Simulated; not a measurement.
# BiPO4: gradients before and after relaxing the atoms

Start: a COD entry (perhaps calculated rather than measured), taken as it stands.

```cif
data_BiPO4
_symmetry_space_group_name_H-M 'P2_1/m'
_symmetry_Int_Tables_number 11
_cell_length_a 4.7023
_cell_length_b 7.0674
_cell_length_c 4.8807
_cell_angle_alpha 90.000
_cell_angle_beta 96.303
_cell_angle_gamma 90.000
loop_
_atom_site_label
_atom_site_type_symbol
_atom_site_symmetry_multiplicity
_atom_site_Wyckoff_symbol
_atom_site_fract_x
_atom_site_fract_y
_atom_site_fract_z
Bi Bi 2 e 0.1671 0.7500 0.1424
P P 2 e 0.3027 0.2500 0.3733
O5 O 2 e 0.2291 0.2500 0.6761
O7 O 2 e 0.3655 0.7500 0.6013
O9 O 4 f 0.1750 0.4198 0.2102
```

One atom of each set is listed.

Computed with an electronic-structure code: DFT, PBE, plane waves and PAW (field gradients read without the response of the frozen cores, which leaves them typically 4 to 6 % off), scalar-relativistic, 420 eV cutoff, Γ-centred 5×3×5 k-points, Fermi–Dirac smearing 0.02 eV.

The largest force at the start is 1.2 eV/Å. Relaxing the ions at fixed cell moves them by 0.142 Å at most (atom 5, O) and 0.091 Å rms.

```csv
site,moved (Å),first shell before,first shell after,V_zz before (10²¹ V/m²),η before
Bi,0.052,6 O at 2.15–2.53 Å; also 2 O at 2.88–2.90 Å,8 O at 2.25–2.79 Å,-25.7,0.19
P,0.087,4 O at 1.53–1.55 Å,4 O at 1.54–1.56 Å,1.20,0.77
O5,0.142,"1 P at 1.55 Å, 1 Bi at 2.15 Å, angle 133°","1 P at 1.56 Å, 1 Bi at 2.25 Å, angle 131°; also 1 Bi at 2.79 Å",10.06,0.59
O7,0.129,1 P at 1.55 Å,1 P at 1.54 Å,8.35,0.77
O9,0.035,1 P at 1.53 Å,1 P at 1.56 Å,8.77,0.49
```

Question: How do the gradients change?

Answer: 

```json
{"site": "Bi", "V_zz after": "-10.08", "η after": "0.35", "change of V_zz": "+15.59"}
{"site": "P", "V_zz after": "-1.39", "η after": "0.41", "change of V_zz": "–"}
{"site": "O5", "V_zz after": "9.38", "η after": "0.72", "change of V_zz": "-0.68"}
{"site": "O7", "V_zz after": "7.82", "η after": "0.87", "change of V_zz": "-0.53"}
{"site": "O9", "V_zz after": "9.30", "η after": "0.53", "change of V_zz": "+0.53"}
```

The largest change of V_zz along a kept axis is on Bi, from -25.7 to -10.08. In per cent, |V_zz| changes by -61 on Bi, -7 to +6 on O (all sites that start above 0.5, bar those whose gradient vanishes or changes sign or whose main axis turns by over 40°). On Bi V_xx and V_yy change places (or their axes turn by over 50°), so the two values of η hide a larger change. On P the largest principal value lies along another axis in the second run, so the two V_zz can't be compared directly.

Spin–orbit coupling is left out, which by the program's warning shifts gradients at and beside heavy atoms such as Bi by some per cent, and by up to a factor of two.
After: At this cell the principal stresses reach 5 GPa in size with PBE, which can matter for small gradients.

Cost: of two timed runs behind this (inputs of 12 atoms), the shorter took 16 s of wall time and the longer 61 s, on one thread of Intel Xeon 6975P-C (Granite Rapids). Launch command: `dft run input.yaml --threads 1 --pin off --max-ram 3072MiB --backend cpu --events-out ev --progress --plain --runs-dir out`. The hosts were shared with other jobs. The program was a development build.
